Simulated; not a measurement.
A run of the program is set up as follows.

Contents of input.yaml:

```yaml
crystal:
  lattice:
    - [0.0, 2.7255, 2.7255]
    - [2.7255, 0.0, 2.7255]
    - [2.7255, 2.7255, 0.0]
  atoms:
    - { symbol: Se, position: [0.5, 0.5, 0.5] }
    - { symbol: Mg, position: [0.0, 0.0, 0.0] }
hamiltonian:
  xc: revpbe
  pseudopotentials: { kind: paw_fr }
  dispersion: d3bj
magnetization:
  noncollinear: true
  spin_orbit: true
kpoints:
  mp_grid: { grid: [8, 8, 8] }
scf:
  occupations: { method: fixed }
output:
  forces: true
  stress: true
  write_density: true
  write_potential: true
  elf: true
  volumetric_format: npy
relax:
  f_tol: 0.01
  max_steps: 40
  cell: { stress_tol: 0.05 }
```

Potentials or basis: built-in PAW.

The run is started by

```sh
$ dft run input.yaml --threads 1 --pin off --max-ram 2560MiB --backend cpu --events-out ev --progress --plain --runs-dir out
```

Question: What does it give for the relaxed volume?

Answer: 19.55 Å³/atom.

Question: Estimate the band gap on the k mesh.

Answer: 1.86 eV, indirect (least direct gap 2.83 eV).

Step by step:
| step | energy change (eV) | largest force (eV/Å) | volume (Å³) |
| --- | --- | --- | --- |
| 1 | 0.0000 | 0.0000 | 40.49 |
| 2 | -0.0099 | 0.0000 | 38.75 |
| 3 | -0.0105 | 0.0000 | 39.10 |
| 4 | -0.0104 | 0.0000 | 39.10 |

Caveat: the plane-wave basis is chosen anew once the cell has moved, so the energies of steps on either side of that aren't comparable; the PAW data sets come from PBE, with cores solved anew for the run's functional, which leaves a small shift of forces and pressure. As with any semilocal functional, this revPBE gap is likely too small.

Timing: the revPBE+D3(BJ) cell relaxation with spin-orbit coupling behind this (2 atoms in its input) took 20 s on one thread of Arm Neoverse V2, with a peak memory of 0.42 GiB. The host was shared, so the time is rough. The program was a development build.
